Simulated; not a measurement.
Li2S under changes of volume

One of the cells (15.344 Å³/atom); the others are scaled copies at fixed shape and fractional positions:

```xyz
3
Lattice="0.0000 2.8445 2.8445 2.8445 0.0000 2.8445 2.8445 2.8445 0.0000" Properties=species:S:1:pos:R:3 pbc="T T T"
S     0.0000    0.0000    0.0000
Li    4.2668    4.2668    4.2668
Li    1.4223    1.4223    1.4223
```

- Program: an electronic-structure code
- Functional: PBEsol
- Potentials or basis: all-electron LAPW, scalar-relativistic
- Cutoff: 167 eV (chosen from the basis error)
- Basis error allowed: 0.001 eV/atom
- k mesh: 8 × 8 × 8
- Occupations: fermi-dirac, width 0.05 eV
- Spin: no spin polarisation

| volume (Å³/atom) | energy over the lowest point (meV/atom) | pressure (GPa) | gap on the mesh (eV) |
| --- | --- | --- | --- |
| 14.423 | ? | ? | ? |
| 14.730 | 0.98 | 1.0 | 3.19 |
| 15.037 | 0.00 | 0.1 | 3.20 |
| 15.344 | 0.68 | -0.8 | 3.22 |
| 15.650 | 2.85 | -1.5 | 3.23 |
| 15.957 | 6.39 | -2.2 | 3.24 |
| 16.264 | 11.16 | -2.8 | 3.25 |

Q: What does the run at 14.423 Å³/atom give?

A: Energy over the lowest point 3.79 meV/atom; pressure 2.0 GPa; gap on the mesh 3.17 eV.

Worked out: A Birch-Murnaghan fit of order 3 (a polynomial in V^(-2/3)) to the other rows has its minimum at 15.06 Å³/atom with B0 = V·E''(V) = 42 GPa and B' = 3.9. It gives 3.79 meV/atom at 14.423 Å³/atom, against the run's 3.79, and -dE/dV = 2.0 GPa, against 2.0. A straight line through the other rows of the gap, of slope 0.621 eV per unit of ln V, extrapolates to 3.18 eV, against the run's 3.17.

Energies are extrapolated to zero smearing.

A mesh can miss the band edges.

Cost: 7 timed runs behind this (PBEsol single point; inputs of 3 atoms) took 2.7 to 2.8 s of wall time each (median 2.8 s), on 2 threads of Arm Neoverse N1. Launch command: `dft run input.yaml --threads 2 --pin off --max-ram 8192MiB --backend cpu --events-out ev --progress --plain --runs-dir out`. The hosts were shared, so the times are rough. The program was a development build.
